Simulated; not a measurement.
**Where the states of BaHI lie**

```
Ba H I
1.0
     4.77581    0.00000    0.00000
     0.00000    4.77581    0.00000
     0.00000    0.00000    7.80023
Ba H I
2 2 2
Direct
  0.50000 0.00000 0.82690
  0.00000 0.50000 0.17310
  0.50000 0.50000 0.00000
  0.00000 0.00000 0.00000
  0.00000 0.50000 0.65957
  0.50000 0.00000 0.34043
```

The cell is the one relaxed in the Materials Project (mp-23862), not relaxed further here; entries there can be hypothetical.

No spin–orbit coupling, which matters for the heavy atoms here.

The calculation used DFT, PBE, all-electron LAPW, scalar-relativistic.

Sampling and basis: a Γ-centred 4×4×3 k mesh, Fermi–Dirac smearing of 0.02 eV, basis error target 1 meV/atom, no spin polarisation.

**Question.** Which of the resolved shells contributes most in the top eV of the valence band?

**Answer.** H 1s, with 57 % of all states there; I 5p follows with 34 %.

**Question.** Tabulate the density of states.

**Answer.** States per eV and cell, averaged over 0.4 eV, from -12.6 to 4.8 eV, with energies (bin centres) from the valence-band top; empty bins are left out. The partial columns, the largest 3 alone, are projections on Löwdin-orthogonalised atomic shells (those that the program's projection atoms carry: the occupied ones and, for some elements, an empty d or f shell; other empty shells have no column), summed over atoms of an element. Weights on diffuse s and p shells depend on that basis and aren't pure angular character.
```tsv
E (eV)	total	Ba 5p	I 5p	I 5s
-12.5	2.99	1.71	0.01	1.11
-12.1	9.30	6.81	0.08	2.04
-11.7	17.73	17.15	0.14	0.36
-11.3	9.86	3.71	0.01	5.95
-10.9	0.12	0.05	0.00	0.07
-2.9	2.20	0.03	1.44	0.02
-2.5	7.42	0.11	6.08	0.04
-2.1	3.04	0.05	2.54	0.02
-1.7	9.21	0.12	8.01	0.02
-1.3	7.93	0.09	6.67	0.01
-0.9	5.90	0.08	1.84	0.00
-0.5	3.73	0.06	1.47	0.01
-0.1	0.57	0.01	0.29	0.00
3.1	0.26	0.00	0.00	0.00
3.5	2.49	0.00	0.03	0.02
3.9	8.32	0.00	0.12	0.05
4.3	5.81	0.00	0.11	0.02
4.7	6.33	0.00	0.11	0.02
```

Timing: the run behind this (6 atoms in its input) took 77 s of wall time on 2 threads of Intel Xeon at 2.5 GHz (Skylake/Cascade Lake), with a peak memory of 0.41 GiB. Command: `dft run input.yaml --threads 2 --pin off --max-ram 6144MiB --backend cpu --events-out ev --progress --plain --runs-dir out`. The host was shared, and the program was a development build.
